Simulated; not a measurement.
**AgAu: the effect of functional**

AgAu:

```
Au Ag
1.0
     2.97379    0.00000    0.00000
    -1.48690    2.57538    0.00000
     0.00000    0.00000    4.75871
Au Ag
1 1
Cartesian
  1.4869 0.8585 0.0000
  0.0000 0.0000 2.3794
```

The cell comes from a database or a generator and needn't be the stable form of this composition.

The cell isn't the ideal one: volume scaled by 1.04.

Alike in all runs:

```yaml
Program: an electronic-structure code
Task: single point
Potentials_or_basis: all-electron LAPW, scalar-relativistic
Cutoff: 235 eV (chosen from the basis error)
Basis_error_allowed: 0.001 eV/atom
k_mesh: 10 × 10 × 6
Occupations: fermi-dirac, width 0.05 eV
Spin: no spin polarisation
```

```csv
functional,pressure (GPa)
LDA,?
PBEsol,-8.8
r2SCAN,-4.6
```

Question: What does the run with functional LDA give?

Answer: Pressure -13.0 GPa.

Runs at the PBE level aren't shown here.

Wall times with 2 atoms in the input: PBEsol single point, 34 s; LDA single point, 39 s; r2SCAN single point, 52 s. They ran on one thread of Intel Xeon at 2.7 GHz. This isn't a like-for-like benchmark. The hosts were shared, and the program was a development build.
